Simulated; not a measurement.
Theory: DFT PBE, scalar-relativistic, plane waves, PAW. All cells share a 420 eV cutoff and Γ-centred k meshes spaced at most about 0.3 Å⁻¹ (about 0.25 or finer for metals, 2π included). No spin polarisation.

All energies are static (0 K, no zero-point motion).

Two forms of BPd₃ were relaxed alike.

1.

```
CELL_PARAMETERS angstrom
3.77092 0.00000 0.00000
0.00000 3.77092 0.00000
0.00000 0.00000 3.77092
ATOMIC_POSITIONS crystal
B 0.00000 0.00000 0.00000
Pd 0.00000 0.50000 0.50000
Pd 0.50000 0.00000 0.50000
Pd 0.50000 0.50000 0.00000
```

2.

```
CELL_PARAMETERS angstrom
4.32705 0.00000 0.00000
0.00000 4.32705 0.00000
0.00000 0.00000 2.88175
ATOMIC_POSITIONS crystal
B 0.00000 0.00000 0.00000
Pd 0.50000 0.50000 0.00000
Pd 0.50000 0.00000 0.50000
Pd 0.00000 0.50000 0.50000
```

Question: Which form is favoured at zero pressure, and by what margin per atom?

Answer: Cell 1 is lower, by 28 meV/atom. Cell 1 has the Cu3Au (L1_2) type, space group Pm-3m (No. 221), 13.4 Å³/atom and no gap on its mesh; cell 2 has B and Pd ordered on bcc sites, space group P4/mmm (No. 123), 13.5 Å³/atom and no gap. Counting Pd atoms around B (those within 1.25 times the shortest such distance or 1.15 times the sum of covalent radii; a plus sign parts nearer from farther groups; the shortest distance is added where it is long for a bond), cell 1 has B 12 from 2.7 Å and cell 2 has B 8+4. Even the lower one lies +0.43 eV/atom against the reference forms of the elements (uncorrected), so neither is stable at this level. In cell 1, B has 12 Pd at 2.67 Å; around Pd lie 4 B at 2.67 Å and 8 Pd at 2.67 Å. In cell 2, B is surrounded by 8 Pd at 2.60 Å, 2 B at 2.88 Å and 4 Pd at 3.06 Å; Pd on a site of symmetry 4/mmm has 8 Pd at 2.60 Å, 2 Pd at 2.88 Å and 4 B at 3.06 Å; around Pd on a site of symmetry mmm lie 4 B at 2.60 Å, 4 Pd at 2.60 Å, 2 Pd at 2.88 Å and 4 Pd at 3.06 Å. Both come from invented guesses. The lowest form computed isn't among them: it has space group Pnma (No. 62), 13.0 Å³/atom, is reached from a cell as deposited in COD and lies 0.69 eV/atom below the best shown.

The k mesh leaves some 4 meV/atom of noise in the energy of each metallic cell. Cells relaxed within their symmetry can be saddle points. Some types were kept out of the candidates beforehand, so the set may lack a known form.
